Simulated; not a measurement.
# CaFeO2: computed DOS

```
CELL_PARAMETERS angstrom
3.89079 0.00000 0.00000
0.00000 3.89079 0.00000
0.00000 0.00000 3.35433
ATOMIC_POSITIONS crystal
Ca 0.50000 0.50000 0.50000
Fe 0.00000 0.00000 0.00000
O 0.50000 0.00000 0.00000
O 0.00000 0.50000 0.00000
```

The geometry is COD entry 4124115, unchecked; take it as a test cell.

Semilocal functionals without U often leave such compounds metallic or with too small a gap, and the real magnetic order may differ.

The magnetic state is the one reached from the start moments; no search over orders was made, so it needn't be the ground state.

Theory: DFT, PBE, all-electron LAPW, scalar-relativistic.

The runs use a Γ-centred 9×9×10 k mesh, Fermi–Dirac smearing of 0.03 eV, basis error target 1 meV/atom, spin-polarised from start moments Fe2 3 μB, ending with a cell moment of 3.18 μB.

States per eV and cell, averaged over 0.4 eV, from -7.8 to 4.0 eV, with energies (bin centres) from the Fermi level; empty bins are left out. The partial columns, the largest 5 alone, are projections on Löwdin-orthogonalised atomic shells (those that the program's projection atoms carry: the occupied ones and, for some elements, an empty d or f shell; other empty shells have no column), summed over atoms of an element and both spins. Weights on diffuse s and p shells depend on that basis and aren't pure angular character.

```json
{"E (eV)": "-7.7", "spin-up": "0.06", "spin-down": "0.00", "O 2p": "0.04", "Fe 3d": "0.00", "Fe 4s": "0.01", "Ca 4s": "0.00", "O 2s": "0.00"}
{"E (eV)": "-7.3", "spin-up": "0.43", "spin-down": "0.09", "O 2p": "0.36", "Fe 3d": "0.07", "Fe 4s": "0.08", "Ca 4s": "0.00", "O 2s": "0.00"}
{"E (eV)": "-6.9", "spin-up": "1.08", "spin-down": "0.33", "O 2p": "0.94", "Fe 3d": "0.29", "Fe 4s": "0.14", "Ca 4s": "0.01", "O 2s": "0.01"}
{"E (eV)": "-6.5", "spin-up": "1.15", "spin-down": "0.77", "O 2p": "1.28", "Fe 3d": "0.46", "Fe 4s": "0.12", "Ca 4s": "0.02", "O 2s": "0.01"}
{"E (eV)": "-6.1", "spin-up": "1.39", "spin-down": "0.88", "O 2p": "1.60", "Fe 3d": "0.48", "Fe 4s": "0.07", "Ca 4s": "0.05", "O 2s": "0.02"}
{"E (eV)": "-5.7", "spin-up": "2.33", "spin-down": "1.18", "O 2p": "2.57", "Fe 3d": "0.68", "Fe 4s": "0.03", "Ca 4s": "0.13", "O 2s": "0.02"}
{"E (eV)": "-5.3", "spin-up": "1.53", "spin-down": "2.69", "O 2p": "3.18", "Fe 3d": "0.75", "Fe 4s": "0.01", "Ca 4s": "0.13", "O 2s": "0.02"}
{"E (eV)": "-4.9", "spin-up": "1.98", "spin-down": "1.35", "O 2p": "2.42", "Fe 3d": "0.71", "Fe 4s": "0.02", "Ca 4s": "0.07", "O 2s": "0.02"}
{"E (eV)": "-4.5", "spin-up": "1.60", "spin-down": "1.61", "O 2p": "2.43", "Fe 3d": "0.59", "Fe 4s": "0.02", "Ca 4s": "0.04", "O 2s": "0.01"}
{"E (eV)": "-4.1", "spin-up": "0.85", "spin-down": "1.88", "O 2p": "2.15", "Fe 3d": "0.43", "Fe 4s": "0.01", "Ca 4s": "0.02", "O 2s": "0.01"}
{"E (eV)": "-3.7", "spin-up": "1.06", "spin-down": "1.33", "O 2p": "1.94", "Fe 3d": "0.33", "Fe 4s": "0.01", "Ca 4s": "0.02", "O 2s": "0.01"}
{"E (eV)": "-3.3", "spin-up": "2.00", "spin-down": "1.13", "O 2p": "1.81", "Fe 3d": "1.12", "Fe 4s": "0.09", "Ca 4s": "0.02", "O 2s": "0.02"}
{"E (eV)": "-2.9", "spin-up": "2.03", "spin-down": "1.17", "O 2p": "1.62", "Fe 3d": "1.43", "Fe 4s": "0.06", "Ca 4s": "0.01", "O 2s": "0.01"}
{"E (eV)": "-2.5", "spin-up": "1.86", "spin-down": "0.42", "O 2p": "1.06", "Fe 3d": "1.12", "Fe 4s": "0.03", "Ca 4s": "0.01", "O 2s": "0.00"}
{"E (eV)": "-2.1", "spin-up": "2.45", "spin-down": "0.21", "O 2p": "0.86", "Fe 3d": "1.69", "Fe 4s": "0.04", "Ca 4s": "0.02", "O 2s": "0.01"}
{"E (eV)": "-1.7", "spin-up": "2.99", "spin-down": "0.56", "O 2p": "1.00", "Fe 3d": "2.30", "Fe 4s": "0.13", "Ca 4s": "0.03", "O 2s": "0.01"}
{"E (eV)": "-1.3", "spin-up": "0.53", "spin-down": "0.46", "O 2p": "0.20", "Fe 3d": "0.65", "Fe 4s": "0.09", "Ca 4s": "0.01", "O 2s": "0.01"}
{"E (eV)": "-0.9", "spin-up": "0.35", "spin-down": "0.42", "O 2p": "0.10", "Fe 3d": "0.52", "Fe 4s": "0.08", "Ca 4s": "0.01", "O 2s": "0.02"}
{"E (eV)": "-0.5", "spin-up": "0.48", "spin-down": "1.04", "O 2p": "0.14", "Fe 3d": "1.13", "Fe 4s": "0.07", "Ca 4s": "0.01", "O 2s": "0.03"}
{"E (eV)": "-0.1", "spin-up": "0.35", "spin-down": "1.32", "O 2p": "0.16", "Fe 3d": "1.38", "Fe 4s": "0.03", "Ca 4s": "0.00", "O 2s": "0.02"}
{"E (eV)": "0.3", "spin-up": "0.27", "spin-down": "1.86", "O 2p": "0.25", "Fe 3d": "1.79", "Fe 4s": "0.03", "Ca 4s": "0.01", "O 2s": "0.01"}
{"E (eV)": "0.7", "spin-up": "0.27", "spin-down": "2.40", "O 2p": "0.41", "Fe 3d": "2.15", "Fe 4s": "0.02", "Ca 4s": "0.01", "O 2s": "0.01"}
{"E (eV)": "1.1", "spin-up": "0.25", "spin-down": "2.15", "O 2p": "0.40", "Fe 3d": "1.88", "Fe 4s": "0.01", "Ca 4s": "0.01", "O 2s": "0.02"}
{"E (eV)": "1.5", "spin-up": "0.26", "spin-down": "0.49", "O 2p": "0.13", "Fe 3d": "0.47", "Fe 4s": "0.03", "Ca 4s": "0.01", "O 2s": "0.04"}
{"E (eV)": "1.9", "spin-up": "0.33", "spin-down": "0.67", "O 2p": "0.16", "Fe 3d": "0.54", "Fe 4s": "0.06", "Ca 4s": "0.02", "O 2s": "0.05"}
{"E (eV)": "2.3", "spin-up": "0.31", "spin-down": "0.57", "O 2p": "0.11", "Fe 3d": "0.34", "Fe 4s": "0.06", "Ca 4s": "0.03", "O 2s": "0.04"}
{"E (eV)": "2.7", "spin-up": "0.50", "spin-down": "0.54", "O 2p": "0.13", "Fe 3d": "0.25", "Fe 4s": "0.08", "Ca 4s": "0.07", "O 2s": "0.05"}
{"E (eV)": "3.1", "spin-up": "0.85", "spin-down": "1.04", "O 2p": "0.24", "Fe 3d": "0.29", "Fe 4s": "0.11", "Ca 4s": "0.25", "O 2s": "0.06"}
{"E (eV)": "3.5", "spin-up": "0.47", "spin-down": "0.95", "O 2p": "0.17", "Fe 3d": "0.26", "Fe 4s": "0.08", "Ca 4s": "0.12", "O 2s": "0.04"}
{"E (eV)": "3.9", "spin-up": "0.27", "spin-down": "0.60", "O 2p": "0.10", "Fe 3d": "0.15", "Fe 4s": "0.04", "Ca 4s": "0.07", "O 2s": "0.03"}
```

Which of the resolved shells contributes most within 0.3 eV of the Fermi level?

Fe 3d, with 84 % of all states there; O 2p follows with 10 %.

Where is the centre of the filled Fe 3d states between -14 eV and the top of the filled states?

-2.82 eV from the Fermi level.

The run behind this (4 atoms in its input) took 3.7 min on one thread (processor not recorded). The program was a development build.
